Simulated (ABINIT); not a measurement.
Runs of ABINIT 10.8.3 (patched build) on MgTl. It takes space group Pm-3m (No. 221, cubic). The conventional cell has a = 3.628 Å, b = 3.628 Å, c = 3.628 Å, α = 90.00°, β = 90.00°, γ = 90.00°. Around Tl (site symmetry m-3m) lie 8 Mg at 3.14 Å. Around Mg (site symmetry m-3m) lie 8 Tl at 3.14 Å. 

```tsv
task	level	potentials or basis	cell	k mesh	cutoff (eV)	smearing	cell freedom (optcell)	optimiser (ionmov)	cutoff smearing ecutsm (Ha)	force stop (Ha/bohr)	bands in the sums	gap on the mesh (eV)	pressure (GPa)	relaxed volume (Å³/atom)
relaxation of cell and atoms	PBEsol	PseudoDojo NC SR PBEsol v0.4.1 standard	relaxed	5 × 5 × 5	1143	fermi-dirac 0.05 eV	2	2	0.5	2e-05	-	none	0.0	23.87
optical spectrum	PBEsol	PseudoDojo NC SR PBEsol v0.4.1 standard	as given	12 × 12 × 12, shifted	1034	methfessel-paxton 0.2 eV	-	-	-	-	24	-	-0.7	-
single point	LDA	PseudoDojo NC SR LDA v0.4.1 standard	as given	5 × 5 × 5	1088	fermi-dirac 0.05 eV	-	-	-	-	-	none	-1.9	-
optical spectrum	LDA	PseudoDojo NC SR LDA v0.4.1 standard	as given	12 × 12 × 12, shifted	1088	fermi-dirac 0.1 eV	-	-	-	-	18	-	(a)	-
relaxation of cell and atoms	LDA	PseudoDojo NC SR LDA v0.4.1 standard	relaxed	5 × 5 × 5	1143	fermi-dirac 0.05 eV	2	2	0.5	2e-05	-	none	0.0	(b)
single point	PBEsol	PseudoDojo NC SR PBEsol v0.4.1 standard	as given	5 × 5 × 5	1034	fermi-dirac 0.05 eV	-	-	-	-	-	none	-0.4	-
```

Alike in all rows: no spin polarisation.

Question: Estimate the missing entries.

Answer: (a) -2.1; (b) 22.85.

Caveats: the intraband (Drude) term is left out (some runs); spectra need much finer meshes, so this one isn't converged (some runs).

A k mesh can miss the band edges, and the runs leave out spin-orbit coupling on Tl.

A gap of «none» marks a metal or a gap under the smearing width.

Not every run made on this cell is shown here.

Cost: 6 timed runs behind this (inputs of 2 atoms) needed 14 s to 5.2 min of wall time each (median 69 s), on one thread of various Arm Neoverse and Intel Xeon processors. Among them: PBEsol single point, 14 s; LDA single point, 16 s; PBEsol cell relaxation, 61 s; LDA cell relaxation, 78 s. The times give a sense of scale, and aren't a controlled comparison. The hosts were shared, so the times are rough.
